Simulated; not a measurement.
# CsI: band structure with PBE

CsI:

```
Cs I
1.0
     4.56670    0.00000    0.00000
     0.00000    4.56670    0.00000
     0.00000    0.00000    4.56670
Cs I
1 1
Direct
  0.00000 0.00000 0.00000
  0.50000 0.50000 0.50000
```

```
Program             : unnamed code
Task                : band structure
Functional          : PBE
Potentials or basis : all-electron LAPW, scalar-relativistic
Cutoff              : 90 eV (chosen from the basis error)
Basis error allowed : 0.001 eV/atom
k mesh              : 6 × 6 × 6
Occupations         : fermi-dirac, width 0.05 eV
Spin                : no spin polarisation
```

* Pressure: 0.8 GPa
* Band gap on the k mesh: 3.89 eV, indirect (least direct gap 3.97 eV)
* Band gap along the path: 3.89 eV, indirect (least direct gap 3.97 eV)

Levels at the corners of the path, in eV from the valence-band top:
| point | band 21 | band 22 | band 23 | band 24 | band 25 | band 26 | band 27 | band 28 | band 29 | band 30 |
| --- | --- | --- | --- | --- | --- | --- | --- | --- | --- | --- |
| Γ | -7.07 | -7.07 | -0.09 | -0.09 | -0.09 | 3.89 | 4.20 | 4.20 | 7.78 | 7.78 |
| X | -7.01 | -7.01 | -1.55 | -0.24 | -0.24 | 5.21 | 6.50 | 6.74 | 6.74 | 7.92 |
| M | -7.44 | -6.97 | -0.85 | -0.85 | 0.00 | 4.26 | 4.94 | 6.12 | 6.12 | 9.58 |
| Γ | -7.07 | -7.07 | -0.09 | -0.09 | -0.09 | 3.89 | 4.20 | 4.20 | 7.78 | 7.78 |
| R | -7.32 | -7.32 | -1.30 | -1.30 | -1.30 | 7.19 | 7.19 | 7.19 | 7.87 | 7.87 |
| X | -7.01 | -7.01 | -1.55 | -0.24 | -0.24 | 5.21 | 6.50 | 6.74 | 6.74 | 7.92 |

Run time: 6.5 s on 1 thread of Arm Neoverse V2, on a shared host, peak memory 0.25 GiB.

Caveat: spin-orbit coupling is left out, which moves the levels of the heavy elements.
